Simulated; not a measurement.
## TlF: one input, then a changed one

The geometry is COD entry 1542071, unchecked; take it as a test cell. The listed cell was then made from it by scaling, straining or moving an atom.

First run: DFT, PBE, PAW with the program's default frozen-core files, scalar-relativistic.

Command: `dft run input.yaml --threads 1 --pin off --max-ram 2048MiB --backend cpu --events-out ev --progress --plain --runs-dir out` The run took 3.9 s on 1 thread of Intel(R) Xeon(R) 6975P-C (Granite Rapids), with other jobs on the host.

```yaml
crystal:
  lattice:
    - [-1.8728452563, 1.8728452563, 3.0369792475]
    - [1.8728452563, -1.8728452563, 3.0369792475]
    - [1.8728452563, 1.8728452563, -3.0369792475]
  atoms:
    - { symbol: Tl, position: [0.0, 0.0, 0.0] }
    - { symbol: F, position: [0.5, 0.5, 0.0] }
kpoints:
  mp_grid: { grid: [10, 10, 10] }
scf:
  occupations: { method: fermi_dirac, width: 0.02 }
hamiltonian:
  xc: pbe
  pseudopotentials: { kind: paw }
output:
  forces: true
  stress: true
  eigenvalues: true
  efg: { contact_densities: true }
  write_density: true
  write_potential: true
  elf: true
  volumetric_format: npy
```

Result: converged; pressure 4.37 GPa; gap on the k mesh 1.90 eV; 6 SCF iterations.

No spin–orbit coupling, which matters for the heavy atoms here.

The input is then changed:

```diff
@@ -8,10 +8,11 @@
     - { symbol: F, position: [0.5, 0.5, 0.0] }
 kpoints:
-  mp_grid: { grid: [10, 10, 10] }
+  mp_grid: { grid: [5, 5, 5] }
 scf:
   occupations: { method: fermi_dirac, width: 0.02 }
+  mixing: { preconditioner: none }
 hamiltonian:
   xc: pbe
-  pseudopotentials: { kind: paw }
+  pseudopotentials: { kind: paw_fr }
 output:
   forces: true
@@ -19,7 +20,6 @@
   eigenvalues: true
   efg: { contact_densities: true }
-  write_density: true
-  write_potential: true
-  elf: true
-  volumetric_format: npy
+magnetization:
+  noncollinear: true
+  spin_orbit: true
```

(1) What does the second run give?

## Answers

(1) It converged; pressure 4.13 GPa; gap on the k mesh 2.71 eV (the mesh can miss the band edges); 9 SCF iterations.
